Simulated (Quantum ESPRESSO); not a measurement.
HfS2 under changes of volume

One of the cells (23.157 Å³/atom); the others are scaled copies at fixed shape and fractional positions:

```
CELL_PARAMETERS angstrom
3.63966 0.00000 0.00000
-1.81983 3.15204 0.00000
0.00000 0.00000 6.05556
ATOMIC_POSITIONS crystal
Hf 0.00000 0.00000 0.00000
S 0.33333 0.66667 0.23605
S 0.66667 0.33333 0.76395
```

The cell is a database's computed one.

* Program: Quantum ESPRESSO 7.5
* Functional: PBE
* Potentials or basis: SSSP 1.3 efficiency PBE
* Cutoff: 816 eV
* Density cutoff: 5987 eV
* k mesh: 8 × 8 × 5
* Occupations: fermi-dirac, width 0.05 eV
* Spin: no spin polarisation

| volume (Å³/atom) | energy over the lowest point (meV/atom) | pressure (GPa) | gap on the mesh (eV) | largest force (eV/Å) |
| --- | --- | --- | --- | --- |
| 21.768 | ? | ? | ? | ? |
| 22.231 | 24.56 | 6.1 | 1.18 | 0.733 |
| 22.694 | 10.29 | 3.8 | 1.21 | 0.456 |
| 23.157 | 2.30 | 1.7 | 1.23 | 0.200 |
| 23.620 | 0.00 | -0.1 | 1.24 | 0.039 |
| 24.084 | 2.85 | -1.8 | 1.26 | 0.262 |
| 24.547 | 10.37 | -3.4 | 1.28 | 0.468 |

What does the run at 21.768 Å³/atom give?

Energy over the lowest point 45.78 meV/atom; pressure 8.6 GPa; gap on the mesh 1.15 eV; largest force 1.030 eV/Å.

Worked out: A Birch-Murnaghan fit of order 3 (a polynomial in V^(-2/3)) to the other rows has its minimum at 23.59 Å³/atom with B0 = V·E''(V) = 91 GPa and B' = 4.0 at fixed shape and positions, which overstates the stiffness. It gives 45.77 meV/atom at 21.768 Å³/atom, against the run's 45.78, and -dE/dV = 8.6 GPa, against 8.6. A straight line through the other rows of the gap, of slope 0.952 eV per unit of ln V, extrapolates to 1.17 eV, against the run's 1.15.

Energies are extrapolated to zero smearing.

Caveats: spin-orbit coupling is left out, which moves the levels of the heavy elements; an odd mesh through Γ misses points on the zone boundary, where band edges often lie; this functional lacks dispersion, which binds the layers, so the pressure and a relaxed spacing across them are unreliable; forces of over 1 eV/Å show positions far from the minimum, so gaps and moduli don't describe the material at rest (some runs).

Cost: 7 timed runs behind this (PBE single point; inputs of 3 atoms) needed 66 to 72 s of wall time each (median 69 s), on one thread of Arm Neoverse V1. Launch command: `OMP_NUM_THREADS=1 pw.x -in pw.in > pw.out`. The hosts were shared, so the times are rough.
